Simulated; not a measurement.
# MgCO3: further runs on the relaxed cell

The task, for MgCO3: see whether it has a gap, which orbitals make up the states near it and how charge is shared and see how the gap depends on the functional.

Program: an electronic-structure code. Level of theory: DFT PBE, scalar-relativistic, plane waves, PAW. These are calculated values, not measurements.

1 further run of the same task is left out (set aside as unsound or not needed).

### Step 1. The system as given

It takes space group R-3c (No. 167, trigonal). The conventional cell has a = 4.687 Å, b = 4.687 Å, c = 15.222 Å, α = 90.00°, β = 90.00°, γ = 120.00°. Mg (site symmetry -3) is surrounded by 6 O at 2.13 Å. C (site symmetry 32) has 3 O at 1.29 Å as nearest neighbours. O (site symmetry 2) has 1 C at 1.29 Å as nearest neighbours.

Structure file:

```
Mg C O
1.0
     2.34347    1.35300    5.07394
    -2.34347    1.35300    5.07394
     0.00000   -2.70601    5.07394
Mg C O
2 2 6
Cartesian
  0.0000 0.0000 0.0000
  0.0000 0.0000 7.6109
  0.0000 0.0000 3.8055
  0.0000 0.0000 11.4164
  -1.0497 1.3530 8.8794
  -0.6469 -1.5856 8.8794
  1.6966 0.2326 8.8794
  1.0497 -1.3530 6.3424
  0.6469 1.5856 6.3424
  -1.6966 -0.2326 6.3424
```

This cell was relaxed beforehand with the same method: volume 9.65 Å³/atom, gap on the mesh 5.03 eV.

### Step 2. Static run: bands, density of states and charges

The input, input.yaml:

```yaml
crystal:
  lattice:
    - [2.3434706247, 1.353003396, 5.0739449179]
    - [-2.3434706247, 1.353003396, 5.0739449179]
    - [0.0, -2.706006792, 5.0739449179]
  atoms:
    - { symbol: Mg, position: [0.0, 0.0, 0.0] }
    - { symbol: Mg, position: [0.5, 0.5, 0.5] }
    - { symbol: C, position: [0.25, 0.25, 0.25] }
    - { symbol: C, position: [0.75, 0.75, 0.75] }
    - { symbol: O, position: [0.5260306041, 0.9739693959, 0.25] }
    - { symbol: O, position: [0.25, 0.5260306041, 0.9739693959] }
    - { symbol: O, position: [0.9739693959, 0.25, 0.5260306041] }
    - { symbol: O, position: [0.4739693959, 0.0260306041, 0.75] }
    - { symbol: O, position: [0.75, 0.4739693959, 0.0260306041] }
    - { symbol: O, position: [0.0260306041, 0.75, 0.4739693959] }
basis:
  ecutwfc: 420
kpoints:
  mp_grid: { grid: [6, 6, 6] }
  band_path:
    path:
      - [[0.0, 0.0, 0.0], [0.5, 0.5, 0.5], [0.78592933, 0.21407067, 0.5]]
      - [[0.5, -0.21407067, 0.21407067], [0.5, 0.0, 0.0], [0.0, 0.0, 0.0], [0.35703533, -0.35703533, 0.0]]
      - [[0.64296467, 0.0, 0.35703533], [0.5, 0.0, 0.5], [0.0, 0.0, 0.0]]
    npoints: 14
hamiltonian:
  xc: pbe
scf:
  occupations: { method: gaussian, width: 0.02 }
  n_extra_bands: 25
output:
  forces: true
  stress: true
  eigenvalues: true
  populations: true
  dos: { projected: true, de: 0.02, nscf_kmesh: { grid: [9, 9, 9] } }
  bader: true
  write_density: true
  write_potential: true
  elf: true
  volumetric_format: npy
```

On the command line:

```console
$ dft run input.yaml --threads 2 --pin off --max-ram 5120MiB --backend cpu --events-out ev --progress --plain --runs-dir out
```

Output:

```text
Warning: RAYON_NUM_THREADS=2 ignored (pool sized by the plan → 2); use --threads N
scf.n_extra_bands = 25 over 32 filled bands (N_el = 64.0): the run solves 57 bands
Engine: dft, aarch64-unknown-linux-gnu
Pseudopotentials: kind: paw
Pseudopotential: Mg, paw, valence charge 10, recommended cutoff 420 eV (normal), Mg.paw
Pseudopotential: C, paw, valence charge 4, recommended cutoff 420 eV (normal), C.paw
Pseudopotential: O, paw, valence charge 6, recommended cutoff 420 eV (normal), O.paw
Functional definition: PBE
  parameter kappa = 0.804
  parameter beta = 0.06672455060314922
  exchange = pbe_x(kappa = kappa, mu = beta*pi^2/3)
  correlation = pbe_c(beta = beta)
Crystal: 10 atoms, lattice volume = 96.528 Å³
Basis set: ecut = 420 eV, 1901 PW (Γ), exchange–correlation on 80×80×80 points (8 copies of the dense FFT grid, shifted against one another)
Bands: 57, of which v1, the nominal top of the filled ones, is band 32 counted from 1 (31 counted from 0)
Symmetry: 12 space group operations
Space group: R-3c (ITA 167), of the structure as read, at distance tolerance 4.6e-5 Å
k-points: 32 of 216
Non-local potential: Mg, projectors of the file, l = 0: 3, l = 1: 2, l = 2: 1
Non-local potential: C, projectors of the file, l = 0: 2, l = 1: 2, l = 2: 1
Non-local potential: O, projectors of the file, l = 0: 2, l = 1: 2, l = 2: 1
PAW form: soft (Blöchl's): semilocal exchange-correlation on the pseudo side does not see the compensation charge
PAW one-centre angular grid: Mg, 110 points (default); XC on 64 Gauss nodes
PAW one-centre angular grid: C, 110 points (default); XC on 64 Gauss nodes
PAW one-centre angular grid: O, 110 points (default); XC on 64 Gauss nodes
Initial density: superposition of atomic densities (neutral atoms: chi_scale 0, normalization atom), corrected by the library's trained network
Initial wavefunctions: pseudopotential atomic-orbital guess
Functional: x = pbe(κ = 0.804, μ = 0.2195149727645171), c = pbe(β = 0.06672455060314922)
SCF iter   1: F=—  HF=-7759.618673 eV  |F-HF|=—  |Δ(HF+E_count)|=         —  Δρ=1.23e-3  dr2=1.64e-4  ethr=1.77e-3  ⟨swp⟩=6.0  Hψ=8385  notcnv=0  defer=131
preconditioner: auto → Resta (q_TF=auto, 2.548 Å⁻¹)  ε∞=2.5  [insulator: Δε(μ)=5.024 eV  Ē_g=21.573 eV  σ=0.020 eV  W_gap=1.00  n_scr=22 (ndim 8)  ℏωp=26.2 eV  f_vac=0.006  D(μ)=0.00/eV (n_scr^D=0)  ε∞_Penn≈2.5]
SCF iter   2: F=—  HF=-7759.620163 eV  |F-HF|=—  |Δ(HF+E_count)|=   1.49e-3  Δρ=6.67e-4  dr2=6.82e-5  ethr=2.56e-7  ⟨swp⟩=3.0  Hψ=3962  notcnv=0  defer=531
SCF iter   3: F=—  HF=-7759.620979 eV  |F-HF|=—  |Δ(HF+E_count)|=   8.16e-4  Δρ=1.52e-4  dr2=4.48e-6  ethr=1.07e-7  ⟨swp⟩=2.0  Hψ=1989  notcnv=0  defer=531
SCF iter   4: F=—  HF=-7759.621020 eV  |F-HF|=—  |Δ(HF+E_count)|=   4.07e-5  Δρ=3.06e-5  dr2=4.82e-7  ethr=7.01e-9  ⟨swp⟩=2.0  Hψ=2073  notcnv=0  defer=531
iter 5 did not close the SCF: its close was put off for the readings that it lacked (scf_convergence_deferred on its scf_iter line)
SCF iter   5: F=-7759.621020 eV  HF=-7759.621020 eV  |F-HF|=1.45e-8  |Δ(HF+E_count)|=   2.34e-7  Δρ=8.51e-6  dr2=3.57e-8  ethr=7.53e-10  ⟨swp⟩=2.0  Hψ=1709  notcnv=0  defer=531
SCF iter   6: F=-7759.621020 eV  HF=-7759.621020 eV  |F-HF|=5.41e-10  |Δ(HF+E_count)|=   3.16e-9  Δρ=1.75e-6  dr2=1.35e-9  ethr=5.58e-11  ⟨swp⟩=13.8  Hψ=13712  notcnv=0
SCF 1 converged in 6 iterations: F = -7759.621020 eV  dr2 = 1.35e-9
NSCF: frozen V_eff on 101 k-points
NSCF: frozen V_eff on 85 k-points
SCF converged after 6 iterations
Free energy (F): -7759.621020 eV
Harris-Foulkes:  -7759.621020 eV  (|F-HF|=5.41e-10)
Internal energy: -7759.621020 eV  (E = F + TS)
E sigma→0 (E₀):  -7759.621020 eV
Fermi energy:    7.623620 eV
--- Per-component energies (eV) ---
  E_band       = -807.200398
  E_kinetic    = 1392.800577
  E_local      = -5401.356719  (includes V_loc(G=0)·N_el)
  E_nonlocal   = 532.859489
  E_hartree    = 1856.959080
  E_xc         = -596.092338
  E_vxc        = -757.768183  (∫ρ·V_xc dr)
  E_paw        = -1734.991003  (= ΣΔE_a)
  E_vpaw       = -287.668262  (= ΣTr[D̂ρ^β])
  E_aug_tail   = 0.014984  (compensation charges beyond the density's cutoff)
  E_ewald      = -3809.815089
  E_smearing   = -0.000000  (= −TS)
  E_closure    = -0.000000  (closes the sum)
  Σ components = -7759.621020   (vs F -7759.621020, Δ=0.00e0)
--- Forces (eV/Å), atoms counted from 1 ---
  atom   1  Mg     0.00000000    -0.00000000     0.00000000
  atom   2  Mg     0.00000000     0.00000000    -0.00000000
  atom   3  C     -0.00000000    -0.00000000     0.00000000
  atom   4  C      0.00000000     0.00000000     0.00000000
  atom   5  O      0.00312771    -0.00000000    -0.00000000
  atom   6  O     -0.00156385     0.00270867     0.00000000
  atom   7  O     -0.00156385    -0.00270867    -0.00000000
  atom   8  O     -0.00312771    -0.00000000     0.00000000
  atom   9  O      0.00156385    -0.00270867    -0.00000000
  atom  10  O      0.00156385     0.00270867     0.00000000
  max |Σ_I F_I| component: 3.18e-18 eV/Å
--- Stress (GPa, compression-positive) ---
        0.032823      -0.000000      -0.000000
       -0.000000       0.032823      -0.000000
       -0.000000      -0.000000       0.044225
  P = ⅓ Tr σ = 0.0366 GPa (0.366 kbar)
--- Band table (eV; the first three rows and the last of 32) ---
  k-point 0: bands = ["-67.8137", "-67.8133", "-34.5838", "-34.5838", "-34.5808", "-34.5808", "-34.5513", "-34.5451", "-16.7462", "-16.2509", "-13.3214", "-13.3214", "-13.1622", "-13.1622", "-3.2190", "-3.0704", "-1.7147", "-1.2223", "-1.2223", "-0.8653", "-0.8653", "0.6605", "3.2772", "3.2772", "3.3162", "3.3162", "3.5097", "3.7179", "3.7179", "4.2581", "4.6582", "4.6582", "10.5117", "10.8729", "11.1009", "15.5514", "17.4655", "17.4655", "17.4986", "17.5931", "18.0555", "18.0555", "18.2291", "18.2291", "18.5096", "18.9998", "19.6496", "19.6496", "20.1257", "21.0204", "21.9048", "21.9048", "22.1342", "22.1342", "23.5805", "24.3317", "25.3876"]
  k-point 1: bands = ["-67.8136", "-67.8133", "-34.5837", "-34.5837", "-34.5811", "-34.5810", "-34.5509", "-34.5455", "-16.6880", "-16.2570", "-13.3565", "-13.3246", "-13.2244", "-13.1903", "-3.0766", "-2.9516", "-1.5816", "-1.2513", "-1.1107", "-0.9356", "-0.7674", "0.5477", "2.9170", "2.9555", "3.4098", "3.4166", "3.4535", "3.5784", "3.8452", "4.4323", "4.4870", "4.6176", "10.5567", "10.8818", "11.5971", "15.8853", "16.6019", "16.6470", "16.9351", "17.7074", "17.7775", "18.0312", "18.1163", "18.5430", "19.2140", "19.3015", "19.6806", "20.2614", "20.5632", "21.4594", "21.8115", "21.9844", "22.1293", "22.2699", "23.5151", "25.0055", "25.4919"]
  k-point 2: bands = ["-67.8136", "-67.8134", "-34.5833", "-34.5832", "-34.5818", "-34.5816", "-34.5497", "-34.5466", "-16.5438", "-16.2922", "-13.4257", "-13.3572", "-13.3223", "-13.2507", "-2.7707", "-2.6974", "-1.3950", "-1.0693", "-1.0279", "-0.8633", "-0.5980", "0.1845", "2.3527", "2.4872", "2.9700", "3.1855", "3.5396", "3.5712", "4.0864", "4.1442", "4.7576", "4.8641", "10.7143", "10.8936", "12.6873", "15.2843", "15.8329", "15.9866", "16.5910", "17.2988", "17.5204", "17.6187", "18.6791", "19.1620", "19.5171", "19.5727", "20.3473", "20.6945", "20.9615", "21.4526", "22.0893", "22.1036", "22.6822", "23.0306", "24.0656", "25.2749", "25.8430"]
  k-point 31: bands = ["-67.8135", "-67.8135", "-34.5823", "-34.5823", "-34.5823", "-34.5823", "-34.5482", "-34.5482", "-16.5054", "-16.5054", "-13.2436", "-13.2436", "-13.2436", "-13.2436", "-3.2956", "-3.2956", "-1.0132", "-1.0132", "-1.0132", "-1.0132", "-0.3628", "-0.3628", "3.2581", "3.2581", "3.2581", "3.2581", "3.8620", "3.8620", "4.1453", "4.1453", "4.1453", "4.1453", "10.2280", "10.2280", "13.4160", "13.4160", "17.3165", "17.3165", "17.3165", "17.3165", "17.3967", "17.3967", "19.1822", "19.1822", "19.9344", "19.9344", "19.9344", "19.9344", "20.3963", "20.3963", "21.7361", "21.7361", "21.7361", "21.7361", "24.2683", "24.2683", "28.2357"]
--- Löwdin populations: 10 sites ---
  site symbol       q [e]
     0     Mg      8.3936
     1     Mg      8.3936
     2      C      3.2866
     3      C      3.2866
     4      O      6.6832
     5      O      6.6832
     6      O      6.6832
     7      O      6.6832
     8      O      6.6832
     9      O      6.6832
  spilling = 0.008444 (of n_electrons = 64.000000)
--- Bader charges: 10 sites ---
  site symbol  charge [e]  shift [e]
     0     Mg      1.7591     0.0035
     1     Mg      1.7590     0.0035
     2      C      2.2145     0.0108
     3      C      2.2145     0.0108
     4      O     -1.3245     0.0024
     5      O     -1.3245     0.0024
     6      O     -1.3245     0.0024
     7      O     -1.3245     0.0024
     8      O     -1.3245     0.0024
     9      O     -1.3245     0.0024
  estimated error of the sums over rays = 2.9e-4 e
```

Run time: 50 s. Hardware: 2 threads of Arm Neoverse V2, shared host; peak memory 0.56 GiB.

Site by site:

```tsv
atom	Löwdin electrons	Bader charge (e)	Bader volume (Å³)
Mg1	8.39	+1.76	5.0
Mg2	8.39	+1.76	5.0
C3	3.29	+2.21	3.2
C4	3.29	+2.21	3.2
O5	6.68	-1.32	13.3
O6	6.68	-1.32	13.3
O7	6.68	-1.32	13.3
O8	6.68	-1.32	13.3
O9	6.68	-1.32	13.3
O10	6.68	-1.32	13.3
```

The Löwdin counts miss 0.54 of the 64 electrons, which the atomic orbitals do not span, so they are no charges.

From bands.tsv, the levels nearest the gap at the path's corners, in eV from the valence-band top:

```
point  band 29  band 30  band 31  band 32  band 33  band 34  band 35  band 36
    Γ    -1.40    -0.86    -0.46    -0.46     5.40     5.76     5.99    10.44
    T    -0.97    -0.97    -0.97    -0.97     5.11     5.11     8.30     8.30
   H2    -1.00    -1.00    -0.05    -0.05     5.88     5.88     9.29     9.29
   H0    -1.00    -1.00    -0.05    -0.05     5.88     5.88     9.29     9.29
    L    -1.08    -1.08    -0.11    -0.11     5.74     5.74     8.84     8.84
    Γ    -1.40    -0.86    -0.46    -0.46     5.40     5.76     5.99    10.44
   S0    -1.13    -0.91    -0.03    -0.01     5.87     5.91     9.07     9.35
   S2    -1.13    -0.91    -0.03    -0.01     5.87     5.91     9.07     9.35
    F    -1.24    -0.78    -0.18    -0.10     5.74     6.04     8.64     9.78
    Γ    -1.40    -0.86    -0.46    -0.46     5.40     5.76     5.99    10.44
```

Highest filled and lowest empty level along the path:

```
distance (1/Å)  highest filled (eV)  lowest empty (eV)
          0.00                -0.46               5.40
          0.18                -0.51               5.21
          0.35                -0.65               5.04
          0.53                -0.86               5.05
          0.73                -0.92               5.15
          0.95                -0.68               5.40
          1.17                -0.30               5.71
          1.39                -0.05               5.88
          1.51                -0.01               5.88
          1.67                -0.04               5.83
          1.84                -0.09               5.76
          2.02                -0.10               5.72
          2.25                -0.27               5.59
          2.47                -0.50               5.45
          2.70                -0.46               5.40
          2.97                -0.50               5.44
          3.24                -0.28               5.59
          3.51                -0.02               5.78
          3.72                -0.01               5.87
          3.83                -0.03               5.82
          3.94                -0.07               5.77
          4.05                -0.10               5.74
          4.23                -0.13               5.70
          4.48                -0.38               5.51
          4.73                -0.57               5.38
          4.98                -0.46               5.40
```

States per cell in windows of 1 eV, from dos.tsv and pdos.tsv (zero at the valence-band top):

```csv
from,to,total,Mg 3s,C 2p,O 2s,O 2p
-7,-6,6.42,0.17,1.19,0.68,4.28
-6,-5,4.87,0.06,1.12,0.45,3.17
-5,-4,0.71,0.00,0.27,0.02,0.41
-4,-3,0.12,0.01,0.00,0.00,0.11
-3,-2,6.82,0.15,0.06,0.10,6.40
-2,-1,7.41,0.03,0.03,0.03,7.21
-1,0,5.57,0.02,0.03,0.01,5.46
0,1,0.08,0.00,0.00,0.00,0.08
1,2,0.00,0.00,0.00,0.00,0.00
2,3,0.00,0.00,0.00,0.00,0.00
3,4,0.00,0.00,0.00,0.00,0.00
4,5,0.00,0.00,0.00,0.00,0.00
5,6,3.94,0.16,2.08,0.02,1.47
6,7,0.23,0.09,0.04,0.05,0.03
7,8,0.55,0.27,0.02,0.11,0.06
8,9,1.25,0.45,0.05,0.16,0.12
9,10,1.70,0.62,0.10,0.16,0.17
```

A further 32 or so states lie below the table's range.

Axes a, b and c in the maps are those of this run's conventional cell (a, b, c = 4.687, 4.687, 15.222 Å).

Density in a lattice plane of the grid's cell (edges 4.69 and 15.22 Å, at 0.000 of the third edge), which holds Mg and C and O.

Ten even steps from ' ' (0.03 e/Å³) to '@' (31.44 e/Å³):
```
                
      ..        
                
                
          ..::  
                
                
      ..        
                
@@              
                
          ..    
                
                
    ::..        
                
                
          ..    
                
@@              
```
Columns run along the first of these edges and rows up along the second, over one cell in 8 and 20 even steps from the bottom left corner. Atoms in the plane (fractional): Mg at (0.00, 0.00), Mg at (0.00, 0.50), C at (0.00, 0.25), C at (0.00, 0.75), O at (0.28, 0.25), O at (0.72, 0.75).

ELF in the same plane.

Ten even steps from ' ' (0.01) to '@' (0.87):
```
..  @@@@%%      
  ==@@%%@@      
    --**::      
++::    ..%%%%**
  ==    ==@@::@@
++::    ..%%%%**
    --**::      
  ==@@%%@@      
..  @@@@%%      
..==  ..  ..  ==
..      %%@@@@  
        @@%%@@==
        ::**--  
++**%%%%..    ::
  @@::@@==    ==
++**%%%%..    ::
        ::**--  
        @@%%@@==
..      %%@@@@  
::==  ..  ..  ==
```
Columns run along the first of these edges and rows up along the second, over one cell in 8 and 20 even steps from the bottom left corner. Atoms in the plane (fractional): Mg at (0.00, 0.00), Mg at (0.00, 0.50), C at (0.00, 0.25), C at (0.00, 0.75), O at (0.28, 0.25), O at (0.72, 0.75).

Both are smooth fields of the valence electrons: close to the nuclei they are not physical.

The highest ELF values outside the cores: 0.89 beside O, off the lines to its neighbours, 0.6 Å from O; 0.89 in the shell around O, 0.6 Å from O; 0.89 on the O–Mg line, 0.7 Å from O.

### Step 3. A further run, with the input changed

The input, input.yaml:

```yaml
crystal:
  lattice:
    - [2.3434706247, 1.353003396, 5.0739449179]
    - [-2.3434706247, 1.353003396, 5.0739449179]
    - [0.0, -2.706006792, 5.0739449179]
  atoms:
    - { symbol: Mg, position: [0.0, 0.0, 0.0] }
    - { symbol: Mg, position: [0.5, 0.5, 0.5] }
    - { symbol: C, position: [0.25, 0.25, 0.25] }
    - { symbol: C, position: [0.75, 0.75, 0.75] }
    - { symbol: O, position: [0.5260306041, 0.9739693959, 0.25] }
    - { symbol: O, position: [0.25, 0.5260306041, 0.9739693959] }
    - { symbol: O, position: [0.9739693959, 0.25, 0.5260306041] }
    - { symbol: O, position: [0.4739693959, 0.0260306041, 0.75] }
    - { symbol: O, position: [0.75, 0.4739693959, 0.0260306041] }
    - { symbol: O, position: [0.0260306041, 0.75, 0.4739693959] }
basis:
  ecutwfc: 420
kpoints:
  mp_grid: { grid: [6, 6, 6] }
hamiltonian:
  xc: pbe
scf:
  occupations: { method: tetrahedron_uncorrected }
output:
  forces: true
  eigenvalues: true
  stress: true
total_charge: -1
```

On the command line:

```console
$ dft run input.yaml --threads 2 --pin off --max-ram 5120MiB --backend cpu --events-out ev --progress --plain --runs-dir out
```

Output, shortened:

```text
Warning: RAYON_NUM_THREADS=2 ignored (pool sized by the plan → 2); use --threads N
[...]
Pseudopotentials: kind: paw
Pseudopotential: Mg, paw, valence charge 10, recommended cutoff 420 eV (normal), Mg.paw
Pseudopotential: C, paw, valence charge 4, recommended cutoff 420 eV (normal), C.paw
Pseudopotential: O, paw, valence charge 6, recommended cutoff 420 eV (normal), O.paw
Functional definition: PBE
[...]
Crystal: 10 atoms, lattice volume = 96.528 Å³
[...]
  atom   5  O      2.04230855     0.00000000    -0.00000000
  atom   6  O     -1.02115427     1.76869109     0.00000000
  atom   7  O     -1.02115427    -1.76869109    -0.00000000
  atom   8  O     -2.04230855    -0.00000000     0.00000000
[...]
--- Stress (GPa, compression-positive) ---
        5.438706      -0.000000      -0.000000
       -0.000000       5.438706       0.000000
       -0.000000       0.000000      -3.483221
  P = ⅓ Tr σ = 2.4647 GPa (24.647 kbar)
--- Band table (eV; the first three rows and the last of 32) ---
[...]
```

Wall time 3.5 s (2 threads of Arm Neoverse V2, shared host); peak memory 0.42 GiB.

### Step 4. A look at that input

The run converged and reported no error, with warnings (band table not solved further). It gives a largest force of 2.0 eV/Å, far from the sound run.

The suspect setting: total_charge is -1. With this charge the calculation describes a differently charged system.

The way back: delete total_charge (the default then holds).

```tsv
run	ending	energy change	pressure (GPa)	gap (eV)	force (eV/Å)	cycles	time
step 2	converged	-	0.0	5.03	0.00	6	50 s
altered	converged	not comparable	2.5	0.00	2.04	8	3.5 s
```

A change of charge puts the total energy on another scale; the pressure goes from 0.0 to 2.5 GPa, the Fermi level moves into a band, so no gap parts filled from empty levels (it was 5.03 eV) and the largest force goes from 0.00 to 2.04 eV/Å. The smearing changed too.

[end of part 1 of 3]
